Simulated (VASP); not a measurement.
PtS:

```
Pt S
1.0
     3.49446    0.00000    0.00000
     0.00000    3.49446    0.00000
     0.00000    0.00000    6.11629
Pt S
2 2
Direct
  0.50000 0.00000 0.50000
  0.00000 0.50000 0.00000
  0.00000 0.00000 0.75000
  0.00000 0.00000 0.25000
```

The cell comes from a database or a generator and needn't be the stable form of this composition.

* Program: VASP 6.6.1
* Task: relaxation of cell and atoms
* Functional: PBE
* Potentials or basis: VASP PAW PBE potentials, release 64 (Pt, S)
* Cutoff: 600 eV
* k mesh: 10 × 10 × 6
* Occupations: gaussian, width 0.02 eV
* Spin: no spin polarisation

At the start: pressure 2.3 GPa; volume 18.67 Å³/atom.

Question: Where does the relaxation end?

Answer: Over 5 steps the energy falls by 2.6 meV/atom and the volume is 19.02 Å³/atom (+1.9 %); space group P4_2/mmc (No. 131, to 0.05 Å).

The path:
```csv
step,energy change (eV),largest force (eV/Å),pressure (GPa),volume (Å³)
1,0.0000,0.0000,2.31,74.69
2,0.0076,0.0000,-3.00,77.64
3,-0.0086,0.0000,-0.03,75.91
4,-0.0101,0.0000,-0.01,76.01
5,-0.0104,0.0000,0.00,76.09
```

Final structure:
```cif
data_structure
_symmetry_space_group_name_H-M 'P 1'
_symmetry_Int_Tables_number 1
_cell_length_a 3.5292
_cell_length_b 3.5292
_cell_length_c 6.1090
_cell_angle_alpha 90.000
_cell_angle_beta 90.000
_cell_angle_gamma 90.000
_cell_volume 76.09
loop_
_atom_site_label
_atom_site_type_symbol
_atom_site_fract_x
_atom_site_fract_y
_atom_site_fract_z
_atom_site_occupancy
Pt1 Pt 0.50000 0.00000 0.50000 1
Pt2 Pt 0.00000 0.50000 0.00000 1
S1 S 0.00000 0.00000 0.75000 1
S2 S 0.00000 0.00000 0.25000 1
```

Timing: the PBE cell relaxation behind this (4 atoms in its input) needed 5.6 min on one MPI rank of Intel Xeon Platinum 8488C (Sapphire Rapids). The command was `mpirun -np 1 vasp_std > vasp.out`. The host was shared with other jobs, which can slow a run.
